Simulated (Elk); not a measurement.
**Momentum density of WSe2 (P6_3/mmc)**

```
CELL_PARAMETERS angstrom
3.29000 0.00000 0.00000
-1.64500 2.84922 0.00000
0.00000 0.00000 12.97000
ATOMIC_POSITIONS crystal
W 0.33333 0.66667 0.25000
W 0.66667 0.33333 0.75000
Se 0.33333 0.66667 0.62100
Se 0.66667 0.33333 0.12100
Se 0.33333 0.66667 0.87900
Se 0.66667 0.33333 0.37900
```

The conventional cell has a = 3.290 Å, b = 3.290 Å, c = 12.970 Å, α = 90.00°, β = 90.00°, γ = 120.00°. W (atom 1) has 6 Se at 2.53 Å as nearest neighbours. Se (atom 3) is surrounded by 3 W at 2.53 Å.

Computed, not measured; unless marked otherwise by PBEsol, all-electron APW+lo in Elk 11.2.3 with local patches, scalar-relativistic. k mesh 8×8×2, Fermi-Dirac smearing of 0.027 eV, RKmax 7.5. Cell and positions are as listed in the database, not relaxed.

The momentum density of the 120 electrons in bands (cores left out) is summed up to 8 bohr⁻¹ and integrated over planes: J(p) = ∬ ρ(p) d²p⊥, in electrons a cell per bohr⁻¹, impulse approximation, no correlation correction.

Question: What are the directional profiles (Cartesian directions)?

Answer: 

```csv
p (bohr⁻¹),J[x],J[y],J[z]
0.00,31.673,31.325,31.643
0.25,30.072,30.076,30.386
0.50,26.781,26.882,26.679
0.75,21.934,21.895,21.696
1.00,16.189,16.187,16.053
1.25,11.797,11.731,11.762
1.50,9.325,9.404,9.569
1.75,8.091,8.192,8.189
2.00,7.314,7.260,7.234
2.25,6.565,6.527,6.509
2.50,5.889,5.920,5.914
2.75,5.391,5.395,5.404
3.00,4.933,4.930,4.933
3.25,4.487,4.496,4.494
3.50,4.089,4.084,4.083
3.75,3.709,3.702,3.707
4.00,3.325,3.324,3.331
```

Question: How many electrons have |p| along the first direction under 4 bohr⁻¹, and how large is the anisotropy?

Answer: Twice the area under J[x] is 92.03 (the cutoff trims the planes, and the coarse grid in p adds an error of a per cent or so) of 120; the rest lies at higher momentum, in the tails that orthogonality to the cores and any tightly bound shells give, or beyond the cutoff. Against J[x], the largest difference is J[y] − J[x] near p = 0.00, -0.348, or -1.1 % of J(0).

Keep in mind: no spin-orbit coupling on heavy atoms; this read-out of Elk was held against a second program or published values on a few crystals only; momentum cutoff trims the tails of tight shells.

The Elk run behind this (6 atoms in its input) took 14 min (wall time) on 2 threads of Arm Neoverse N1. Launch command: `OMP_NUM_THREADS=2 elk`. The host was shared, so the time is rough.
